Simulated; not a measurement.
Input and command of a calculation (plane waves; scalar-relativistic PAW potentials unless the input names others):

```yaml
crystal:
  lattice:
    - [3.9607671242, 0.0, 0.0]
    - [0.0, 3.9607671242, 0.0]
    - [0.0, 0.0, 3.9607671242]
  atoms:
    - { symbol: Rb, position: [0.0, 0.0, 0.0] }
    - { symbol: Cl, position: [0.5, 0.5, 0.5] }
basis:
  ecutwfc: 420
kpoints:
  mp_grid: { grid: [6, 6, 6] }
hamiltonian:
  xc: pbe
scf:
  occupations: { method: gaussian, width: 2.0 }
  max_iter: 50
output:
  forces: true
  eigenvalues: true
  stress: true
```

```bash
dft run input.yaml --threads 1 --pin off --max-ram 1331MiB --backend cpu --events-out ev --progress --plain --runs-dir out
```

Abridged log:
```
Basis set: ecut = 420 eV, 1213 PW (Γ), exchange–correlation on 54×54×54 points (8 copies of the dense FFT grid, shifted against one another)
Bands: 16, of which v1, the nominal top of the filled ones, is band 8 counted from 1 (7 counted from 0)
Symmetry: 48 space group operations
k-points: 20 of 216
SCF iter   1: F=—  HF=-4350.659258 eV  |F-HF|=—  |Δ(HF+E_count)|=         —  Δρ=1.03e-3  dr2=1.50e-3  ethr=1.77e-3  ⟨swp⟩=7.3  Hψ=1839  notcnv=0
SCF iter   2: F=—  HF=-4350.659001 eV  |F-HF|=—  |Δ(HF+E_count)|=   2.57e-4  Δρ=4.59e-4  dr2=1.05e-4  ethr=9.38e-6  ⟨swp⟩=2.5  Hψ=634  notcnv=0
SCF iter   3: F=—  HF=-4350.659013 eV  |F-HF|=—  |Δ(HF+E_count)|=   1.12e-5  Δρ=1.68e-4  dr2=1.59e-5  ethr=6.54e-7  ⟨swp⟩=2.1  Hψ=420  notcnv=0
SCF iter   4: F=—  HF=-4350.659027 eV  |F-HF|=—  |Δ(HF+E_count)|=   1.46e-5  Δρ=1.71e-5  dr2=1.61e-7  ethr=9.93e-8  ⟨swp⟩=2.0  Hψ=495  notcnv=0
SCF iter   5: F=-4350.659028 eV  HF=-4350.659028 eV  |F-HF|=3.34e-9  |Δ(HF+E_count)|=   5.62e-7  Δρ=1.48e-6  dr2=1.60e-9  ethr=1.00e-9  ⟨swp⟩=2.0  Hψ=506  notcnv=0
SCF iter   6: F=-4350.659028 eV  HF=-4350.659028 eV  |F-HF|=2.91e-11  |Δ(HF+E_count)|=   4.44e-9  Δρ=2.42e-7  dr2=2.77e-11  ethr=9.99e-12  ⟨swp⟩=3.3  Hψ=1518  notcnv=0
SCF 1 converged in 6 iterations: F = -4350.659028 eV  dr2 = 2.77e-11
SCF converged after 6 iterations
Free energy (F): -4350.659028 eV
Harris-Foulkes:  -4350.659028 eV  (|F-HF|=2.91e-11)
Internal energy: -4350.498882 eV  (E = F + TS)
E sigma→0 (E₀):  -4350.578955 eV
Entropy (-TS):   -0.160146 eV (-80.073 meV/atom)
Fermi energy:    5.757584 eV
--- Forces (eV/Å), atoms counted from 1 ---
  atom   1  Rb     0.00000000     0.00000000     0.00000000
  atom   2  Cl     0.00000000     0.00000000     0.00000000
--- Stress (GPa, compression-positive) ---
        0.754791       0.000000       0.000000
        0.000000       0.754791       0.000000
        0.000000       0.000000       0.754791
  P = ⅓ Tr σ = 0.7548 GPa (7.548 kbar)
```

Problem. What is wrong with this input?

Solution. The fault is a smearing of electronvolts (scf.occupations: {"method": "gaussian", "width": 0.02} → {"method": "gaussian", "width": 2.0}, the first being the value of the sound run). Setting it back cures it. The run converged all the same, with an energy at zero smearing 30.18 meV/atom above the reference's, pressure 0.75 GPa, largest force 0.000 eV/Å, gap on the mesh 4.91 eV, so convergence alone doesn't show that an input is right. A reference run from the same start on usual settings converged with pressure 0.55 GPa, largest force 0.000 eV/Å, gap on the mesh 4.89 eV.

Timing: of two timed runs behind this (inputs of 2 atoms), the shorter needed 2.4 s of wall time and the longer 2.5 s, on one thread (processor not recorded). Of these: PBE single point, 2.4 s. The program was a development build.
